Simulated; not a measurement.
A crystal relaxed with r2SCAN has space group Imma (No. 74) and a = 5.994 Å, b = 6.235 Å, c = 8.676 Å.

```
atom  site       x       y       z
  Xx    4e  0.0000  0.7500  0.1411
  Xx    4c  0.2500  0.2500  0.2500
  Sn    4b  0.5000  0.0000  0.0000
   O    8h  0.5000  0.0168  0.2347
   O    8i  0.2667  0.2500  0.0008
```

r2SCAN gives a direct gap of 1.59 eV at Γ. HSE06 gives a direct gap of 2.82 eV at Γ. Meshes: r2SCAN 6×6×6, HSE06 4×4×4. r2SCAN's ε∞ is 3.9, 4.2 and 4.1 along x, y and z.

Q: Which element is Xx?
A. Zn
B. Hg
C. Cd
D. Mg

A: A. Xx is Zn: a 14-atom cell of Zn₂SnO₄ (Imma) from a materials database. Around Zn lie 4 O at 1.98–2.02 Å; around Zn lie 6 O at 2.09–2.16 Å; around Sn lie 6 O at 2.04–2.09 Å; around O lie 3 Zn at 1.98–2.09 Å and 1 Sn at 2.04 Å; around O lie 2 Zn at 2.02–2.16 Å and 2 Sn at 2.09 Å.

No spin polarisation and no zero-point or thermal motion.

Spin-orbit coupling is left out.

The meshes of the hybrids are coarse, so their gaps aren't converged to the digits shown.

For a response run the program warns that the ground state's bands aren't all converged, so ε∞ carries an extra error.

Run times: 7 timed runs behind this (inputs of 14 atoms) took 15 s to 4.9 min of wall time each (median 32 s), on one NVIDIA H100 GPU, with 2 threads of AMD EPYC 7R13 (Zen 3). Among them: r2SCAN single point, 15 s; r2SCAN relaxation, 31 s; HSE06 single point, 3.4 min. This isn't a like-for-like benchmark. The hosts were shared with other jobs. The program was a development build.
